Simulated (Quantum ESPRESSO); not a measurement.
# TiPd (Pm-3m) in Quantum ESPRESSO: a series of runs, part 2 of 3

Quantum ESPRESSO 7.5. The steps go on from the part before.

### 3 Phonons, PBE

Contents of pw.in:

```
&CONTROL
  calculation = 'scf'
  prefix = 'pwscf'
  outdir = './tmp'
  pseudo_dir = './pseudo'
  tprnfor = .true.
  tstress = .true.
  disk_io = 'low'
/
&SYSTEM
  ibrav = 0
  nat = 2
  ntyp = 2
  ecutwfc = 52
  ecutrho = 312
  nbnd = 22
  occupations = 'smearing'
  smearing = 'mv'
  degauss = 0.01469973
/
&ELECTRONS
  conv_thr = 4d-10
  electron_maxstep = 120
  mixing_beta = 0.5
/
ATOMIC_SPECIES
Pd   106.4200 Pd.GGA_PBE-JTH.UPF
Ti    47.8670 Ti.GGA_PBE-JTH.UPF
CELL_PARAMETERS angstrom
   3.1800000000    0.0000000000    0.0000000000
   0.0000000000    3.1800000000    0.0000000000
   0.0000000000    0.0000000000    3.1800000000
ATOMIC_POSITIONS crystal
Pd     0.0000000000    0.0000000000    0.0000000000
Ti     0.5000000000    0.5000000000    0.5000000000
K_POINTS automatic
7 7 7 0 0 0
```

Contents of scf2.in:

```
&CONTROL
  calculation = 'scf'
  prefix = 'pwscf'
  outdir = './tmp'
  pseudo_dir = './pseudo'
  tprnfor = .true.
  tstress = .true.
  disk_io = 'low'
/
&SYSTEM
  ibrav = 0
  nat = 2
  ntyp = 2
  ecutwfc = 52
  ecutrho = 312
  nbnd = 22
  occupations = 'smearing'
  smearing = 'mv'
  degauss = 0.01469973
/
&ELECTRONS
  conv_thr = 1d-13
  electron_maxstep = 120
  mixing_beta = 0.5
  startingpot = 'file'
  startingwfc = 'file'
/
ATOMIC_SPECIES
Pd   106.4200 Pd.GGA_PBE-JTH.UPF
Ti    47.8670 Ti.GGA_PBE-JTH.UPF
CELL_PARAMETERS angstrom
   3.1800000000    0.0000000000    0.0000000000
   0.0000000000    3.1800000000    0.0000000000
   0.0000000000    0.0000000000    3.1800000000
ATOMIC_POSITIONS crystal
Pd     0.0000000000    0.0000000000    0.0000000000
Ti     0.5000000000    0.5000000000    0.5000000000
K_POINTS automatic
7 7 7 0 0 0
```

Contents of ph.in:

```
phonons of TiPd
&INPUTPH
  prefix = 'pwscf'
  outdir = './tmp'
  tr2_ph = 1d-18
  fildyn = 'dyn'
  niter_ph = 90
  alpha_mix(1) = 0.4
/
0.0000000000 0.0000000000 0.0000000000
```

Contents of dynmat.in:

```
&INPUT
  fildyn = 'dyn'
  asr = 'crystal'
  filout = 'dynmat.disp'
  fileig = 'dynmat.eig'
/
```

Potentials or basis: JTH 2.0 PBE.

Started as:

```
OMP_NUM_THREADS=1 pw.x -in pw.in > pw.out
OMP_NUM_THREADS=1 pw.x -in scf2.in > scf2.out
OMP_NUM_THREADS=1 ph.x -in ph.in > ph.out
OMP_NUM_THREADS=1 dynmat.x -in dynmat.in > dynmat.out
```

pw.out:

```text
This program is part of the open-source Quantum ESPRESSO suite
     for quantum simulation of materials; please cite
         "P. Giannozzi et al., J. Phys.:Condens. Matter 21 395502 (2009);
         "P. Giannozzi et al., J. Phys.:Condens. Matter 29 465901 (2017);
         "P. Giannozzi et al., J. Chem. Phys. 152 154105 (2020);
     in publications or presentations arising from this work. More details at

     file Pd.GGA_PBE-JTH.UPF: wavefunction(s)  4S 5S 4P 0P 4D 0D renormalized
     file Ti.GGA_PBE-JTH.UPF: wavefunction(s)  4S 3P 0P 3D 0D renormalized
     Message from routine setup:
     using ibrav=0 with symmetry is DISCOURAGED, use correct ibrav instead

     G-vector sticks info
     --------------------
     sticks:   dense  smooth     PW     G-vecs:    dense   smooth      PW
     Sum         885     593    185                20197    11067    1863

     Using Slab Decomposition

     bravais-lattice index     =            0
     lattice parameter (alat)  =       6.0093  a.u.
     unit-cell volume          =     217.0091 (a.u.)^3
     number of atoms/cell      =            2
     number of atomic types    =            2
     number of electrons       =        30.00
     number of Kohn-Sham states=           22
     kinetic-energy cutoff     =      52.0000  Ry
     charge density cutoff     =     312.0000  Ry
     scf convergence threshold =      4.0E-10
     mixing beta               =       0.5000
     number of iterations used =            8  plain     mixing
     Exchange-correlation= SLA PW PBX PBC
                           (   1   4   3   4   0   0   0)

     celldm(1)=   6.009329  celldm(2)=   0.000000  celldm(3)=   0.000000
     celldm(4)=   0.000000  celldm(5)=   0.000000  celldm(6)=   0.000000

     crystal axes: (cart. coord. in units of alat)
               a(1) = (   1.000000   0.000000   0.000000 )
               a(2) = (   0.000000   1.000000   0.000000 )
               a(3) = (   0.000000   0.000000   1.000000 )

     reciprocal axes: (cart. coord. in units 2 pi/alat)
               b(1) = (  1.000000  0.000000  0.000000 )
               b(2) = (  0.000000  1.000000  0.000000 )
               b(3) = (  0.000000  0.000000  1.000000 )

     PseudoPot. # 1 for Pd read from file:
     Pd.GGA_PBE-JTH.UPF
     Pseudo is Projector augmented-wave + core cor, Zval = 18.0
     Generated using ATOMPAW code
     Shape of augmentation charge: SINC**2
     Using radial grid of 1083 points,  6 beta functions with:
                l(1) =   0
                l(2) =   0
                l(3) =   1
                l(4) =   1
                l(5) =   2
                l(6) =   2
     Q(r) pseudized with 0 coefficients

     PseudoPot. # 2 for Ti read from file:
     Ti.GGA_PBE-JTH.UPF
     Pseudo is Projector augmented-wave + core cor, Zval = 12.0
     Generated using ATOMPAW code
     Shape of augmentation charge: BESSEL
     Using radial grid of 1024 points,  6 beta functions with:
                l(1) =   0
                l(2) =   0
                l(3) =   1
                l(4) =   1
                l(5) =   2
                l(6) =   2
     Q(r) pseudized with 0 coefficients

     atomic species   valence    mass     pseudopotential
     Pd               18.00   106.42000     Pd( 1.00)
     Ti               12.00    47.86700     Ti( 1.00)

     48 Sym. Ops., with inversion, found

   Cartesian axes

     site n.     atom                  positions (alat units)
         1        Pd     tau(   1) = (   0.0000000   0.0000000   0.0000000  )
         2        Ti     tau(   2) = (   0.5000000   0.5000000   0.5000000  )

     number of k points=    20  Marzari-Vanderbilt smearing, width (Ry)=  0.0147
                       cart. coord. in units 2pi/alat
        k(    1) = (   0.0000000   0.0000000   0.0000000), wk =   0.0058309
        k(    2) = (   0.0000000   0.0000000   0.1428571), wk =   0.0349854
        k(    3) = (   0.0000000   0.0000000   0.2857143), wk =   0.0349854
        k(    4) = (   0.0000000   0.0000000   0.4285714), wk =   0.0349854
        k(    5) = (   0.0000000   0.1428571   0.1428571), wk =   0.0699708
        k(    6) = (   0.0000000   0.1428571   0.2857143), wk =   0.1399417
[... 12 lines left out ...]
        k(   19) = (   0.2857143   0.4285714   0.4285714), wk =   0.1399417
        k(   20) = (   0.4285714   0.4285714   0.4285714), wk =   0.0466472

     Dense  grid:    20197 G-vectors     FFT dimensions: (  36,  36,  36)

     Smooth grid:    11067 G-vectors     FFT dimensions: (  27,  27,  27)

     Check: negative core charge=   -0.000037

     Initial potential from superposition of free atoms

     starting charge      29.9955, renormalised to      30.0000
     Starting wfcs are   36 randomized atomic wfcs

     Self-consistent Calculation

     iteration #  1     ecut=    52.00 Ry     beta= 0.50
     Davidson diagonalization with overlap
     ethr =  1.00E-02,  avg # of iterations =  5.9

     total energy              =    -695.55427636 Ry
     estimated scf accuracy    <       0.57377825 Ry
[... 167 lines left out ...]
     iteration # 25     ecut=    52.00 Ry     beta= 0.50
     Davidson diagonalization with overlap
     ethr =  6.72E-12,  avg # of iterations =  5.5

     End of self-consistent calculation

          k = 0.0000 0.0000 0.0000 (  1357 PWs)   bands (ev):

   -65.9640 -38.3939 -31.6649 -31.6649 -31.6649 -14.5563 -14.5563 -14.5563
    11.8623  14.0576  14.0576  16.1389  16.1389  16.1389  19.5624  19.5624
    21.2298  21.2298  21.2298  27.1932  27.1932  27.1932
[... 111 lines left out ...]
   -65.9575 -38.3557 -31.6980 -31.6979 -31.6979 -14.6768 -14.6768 -14.6756
    14.7223  14.8460  14.8460  16.7436  16.7436  17.3253  18.0884  18.0884
    21.2702  21.2702  24.9657  26.3020  26.5978  26.5978

     the Fermi energy is    19.1445 ev

!    total energy              =    -695.78935019 Ry
     total all-electron energy =      -695.789350 Ry
     estimated scf accuracy    <          2.6E-10 Ry
     smearing contrib. (-TS)   =      -0.00042317 Ry
     internal energy E=F+TS    =    -695.78892702 Ry

     The total energy is F=E-TS. E is the sum of the following terms:
     one-electron contribution =    -132.93488498 Ry
     hartree contribution      =      56.36445925 Ry
     xc contribution           =     -39.47063401 Ry
     ewald contribution        =    -278.61538920 Ry
     one-center paw contrib.   =    -301.13247808 Ry

     convergence has been achieved in  25 iterations

     Forces acting on atoms (cartesian axes, Ry/au):

     atom    1 type  1   force =     0.00000000    0.00000000    0.00000000
     atom    2 type  2   force =     0.00000000    0.00000000    0.00000000

     Total force =     0.000000     Total SCF correction =     0.000000

     Computing stress (Cartesian axis) and pressure

          total   stress  (Ry/bohr**3)                   (kbar)     P=       18.71
   0.00012719   0.00000000   0.00000000           18.71        0.00        0.00
   0.00000000   0.00012719   0.00000000            0.00       18.71        0.00
   0.00000000   0.00000000   0.00012719            0.00        0.00       18.71

=------------------------------------------------------------------------------=
   JOB DONE.
=------------------------------------------------------------------------------=
```

It took 8.5 min on 1 thread of Arm Neoverse V1, shared host; peak memory 0.12 GiB.

Results:

```yaml
Free_energy: -9466.6964 eV
Pressure_after_relaxing: 1.8 GPa
Band_gap_on_the_k_mesh: none (metal or under the smearing width)
Highest_phonon_frequency_at_Γ: 170 cm⁻¹
```

Phonon frequencies in cm⁻¹ (negative: imaginary):
```tsv
q point	frequencies
(0.000, 0.000, 0.000)	24 24 24 170 170 170
```

Optical modes at Γ, degenerate ones joined:
```
cm⁻¹  components  symmetry  active in
 170           3       T1u         IR
```

Caveat: the mesh is thin for the phonons of a metal.

### 4 Phonons, PBE

Changes to pw.in since step 3:

```diff
@@ -13,4 +13,3 @@
   ntyp = 2
-  ecutwfc = 52
-  ecutrho = 312
+  ecutwfc = 70
   nbnd = 22
@@ -26,4 +25,4 @@
 ATOMIC_SPECIES
-Pd   106.4200 Pd.GGA_PBE-JTH.UPF
-Ti    47.8670 Ti.GGA_PBE-JTH.UPF
+Pd   106.4200 Pd_ONCV_PBE-1.2.upf
+Ti    47.8670 Ti_ONCV_PBE-1.2.upf
 CELL_PARAMETERS angstrom
```

Changes to scf2.in since step 3:

```diff
@@ -13,4 +13,3 @@
   ntyp = 2
-  ecutwfc = 52
-  ecutrho = 312
+  ecutwfc = 70
   nbnd = 22
@@ -28,4 +27,4 @@
 ATOMIC_SPECIES
-Pd   106.4200 Pd.GGA_PBE-JTH.UPF
-Ti    47.8670 Ti.GGA_PBE-JTH.UPF
+Pd   106.4200 Pd_ONCV_PBE-1.2.upf
+Ti    47.8670 Ti_ONCV_PBE-1.2.upf
 CELL_PARAMETERS angstrom
```

ph.in is that of step 3.

dynmat.in is that of step 3.

Potentials or basis: SG15 PBE 1.2.

Started as:

```
OMP_NUM_THREADS=1 pw.x -in pw.in > pw.out
OMP_NUM_THREADS=1 pw.x -in scf2.in > scf2.out
OMP_NUM_THREADS=1 ph.x -in ph.in > ph.out
OMP_NUM_THREADS=1 dynmat.x -in dynmat.in > dynmat.out
```

pw.out:

```text
This program is part of the open-source Quantum ESPRESSO suite
     for quantum simulation of materials; please cite
[... 9 lines left out ...]
     --------------------
     sticks:   dense  smooth     PW     G-vecs:    dense   smooth      PW
     Sum         797     797    241                17077    17077    2801

     Using Slab Decomposition

     bravais-lattice index     =            0
     lattice parameter (alat)  =       6.0093  a.u.
     unit-cell volume          =     217.0091 (a.u.)^3
     number of atoms/cell      =            2
     number of atomic types    =            2
     number of electrons       =        30.00
     number of Kohn-Sham states=           22
     kinetic-energy cutoff     =      70.0000  Ry
     charge density cutoff     =     280.0000  Ry
     scf convergence threshold =      4.0E-10
     mixing beta               =       0.5000
     number of iterations used =            8  plain     mixing
     Exchange-correlation= PBE
                           (   1   4   3   4   0   0   0)

     celldm(1)=   6.009329  celldm(2)=   0.000000  celldm(3)=   0.000000
     celldm(4)=   0.000000  celldm(5)=   0.000000  celldm(6)=   0.000000

     crystal axes: (cart. coord. in units of alat)
               a(1) = (   1.000000   0.000000   0.000000 )
               a(2) = (   0.000000   1.000000   0.000000 )
               a(3) = (   0.000000   0.000000   1.000000 )

     reciprocal axes: (cart. coord. in units 2 pi/alat)
               b(1) = (  1.000000  0.000000  0.000000 )
               b(2) = (  0.000000  1.000000  0.000000 )
               b(3) = (  0.000000  0.000000  1.000000 )

     PseudoPot. # 1 for Pd read from file:
     Pd_ONCV_PBE-1.2.upf
     Pseudo is Norm-conserving, Zval = 18.0
     Generated using ONCVPSP code by D. R. Hamann
     Using radial grid of  602 points,  6 beta functions with:
                l(1) =   0
                l(2) =   0
                l(3) =   1
                l(4) =   1
                l(5) =   2
                l(6) =   2

     PseudoPot. # 2 for Ti read from file:
     Ti_ONCV_PBE-1.2.upf
     Pseudo is Norm-conserving, Zval = 12.0
     Generated using ONCVPSP code by D. R. Hamann
     Using radial grid of  602 points,  6 beta functions with:
                l(1) =   0
                l(2) =   0
                l(3) =   1
                l(4) =   1
                l(5) =   2
                l(6) =   2

     atomic species   valence    mass     pseudopotential
     Pd               18.00   106.42000     Pd( 1.00)
     Ti               12.00    47.86700     Ti( 1.00)

     48 Sym. Ops., with inversion, found

   Cartesian axes

     site n.     atom                  positions (alat units)
         1        Pd     tau(   1) = (   0.0000000   0.0000000   0.0000000  )
         2        Ti     tau(   2) = (   0.5000000   0.5000000   0.5000000  )

     number of k points=    20  Marzari-Vanderbilt smearing, width (Ry)=  0.0147
                       cart. coord. in units 2pi/alat
        k(    1) = (   0.0000000   0.0000000   0.0000000), wk =   0.0058309
        k(    2) = (   0.0000000   0.0000000   0.1428571), wk =   0.0349854
        k(    3) = (   0.0000000   0.0000000   0.2857143), wk =   0.0349854
        k(    4) = (   0.0000000   0.0000000   0.4285714), wk =   0.0349854
        k(    5) = (   0.0000000   0.1428571   0.1428571), wk =   0.0699708
        k(    6) = (   0.0000000   0.1428571   0.2857143), wk =   0.1399417
[... 12 lines left out ...]
        k(   19) = (   0.2857143   0.4285714   0.4285714), wk =   0.1399417
        k(   20) = (   0.4285714   0.4285714   0.4285714), wk =   0.0466472

     Dense  grid:    17077 G-vectors     FFT dimensions: (  36,  36,  36)

     Initial potential from superposition of free atoms

     starting charge      29.8455, renormalised to      30.0000
     Starting wfcs are random

     Self-consistent Calculation

     iteration #  1     ecut=    70.00 Ry     beta= 0.50
     Davidson diagonalization with overlap
     ethr =  1.00E-02,  avg # of iterations =  9.6

     total energy              =    -368.68270836 Ry
     estimated scf accuracy    <       0.34815935 Ry

     iteration #  2     ecut=    70.00 Ry     beta= 0.50
     Davidson diagonalization with overlap
     ethr =  1.16E-03,  avg # of iterations =  2.2
[... 64 lines left out ...]
     total energy              =    -368.84927143 Ry
     estimated scf accuracy    <          6.5E-10 Ry

     iteration # 12     ecut=    70.00 Ry     beta= 0.50
     Davidson diagonalization with overlap
     ethr =  2.16E-12,  avg # of iterations =  2.2

     End of self-consistent calculation

          k = 0.0000 0.0000 0.0000 (  2109 PWs)   bands (ev):

   -67.9770 -40.4122 -33.6654 -33.6654 -33.6654 -16.5602 -16.5602 -16.5602
     9.8745  12.0874  12.0874  14.1707  14.1707  14.1707  17.6050  17.6050
    19.2669  19.2669  19.2669  25.1465  25.1465  25.1465

          k = 0.0000 0.0000 0.1429 (  2148 PWs)   bands (ev):

   -67.9766 -40.4101 -33.6727 -33.6647 -33.6647 -16.5905 -16.5587 -16.5587
    10.2374  12.2214  12.2933  14.1105  14.1105  14.2369  17.3953  17.6731
    18.8324  18.8324  19.1621  23.6534  26.0327  26.0327
[... 103 lines left out ...]
          k = 0.4286 0.4286 0.4286 (  2170 PWs)   bands (ev):

   -67.9705 -40.3741 -33.6986 -33.6984 -33.6984 -16.6798 -16.6798 -16.6788
    12.7441  12.8674  12.8674  14.7630  14.7630  15.3068  16.0934  16.0934
    19.3055  19.3055  22.9952  24.4145  24.6026  24.6026

     the Fermi energy is    17.1627 ev

!    total energy              =    -368.84927143 Ry
     estimated scf accuracy    <          2.3E-10 Ry
     smearing contrib. (-TS)   =      -0.00040646 Ry
     internal energy E=F+TS    =    -368.84886498 Ry

     The total energy is F=E-TS. E is the sum of the following terms:
     one-electron contribution =    -129.44167482 Ry
     hartree contribution      =      78.31465116 Ry
     xc contribution           =     -39.10645211 Ry
     ewald contribution        =    -278.61538920 Ry

     convergence has been achieved in  12 iterations

     Forces acting on atoms (cartesian axes, Ry/au):

     atom    1 type  1   force =     0.00000000    0.00000000    0.00000000
     atom    2 type  2   force =     0.00000000    0.00000000    0.00000000

     Total force =     0.000000     Total SCF correction =     0.000000

     Computing stress (Cartesian axis) and pressure

          total   stress  (Ry/bohr**3)                   (kbar)     P=       -6.08
  -0.00004136   0.00000000   0.00000000           -6.08        0.00        0.00
   0.00000000  -0.00004136   0.00000000            0.00       -6.08        0.00
   0.00000000   0.00000000  -0.00004136            0.00        0.00       -6.08

=------------------------------------------------------------------------------=
   JOB DONE.
=------------------------------------------------------------------------------=
```

Run time: 5.3 min. Hardware: 1 thread of Arm Neoverse V1, shared host; peak memory 0.06 GiB.

Results:

```yaml
Free_energy: -5018.4500 eV
Pressure_after_relaxing: -0.6 GPa
Band_gap_on_the_k_mesh: none (metal or under the smearing width)
Highest_phonon_frequency_at_Γ: 163 cm⁻¹
```

Phonon frequencies in cm⁻¹ (negative: imaginary):
| q point | frequencies |
| --- | --- |
| (0.000, 0.000, 0.000) | 11 11 11 163 163 163 |

Optical modes at Γ, degenerate ones joined:
| cm⁻¹ | components | symmetry | active in |
| --- | --- | --- | --- |
| 163 | 3 | T1u | IR |

Caveat: the mesh is thin for the phonons of a metal.

(Continued in part 3 of 3.)
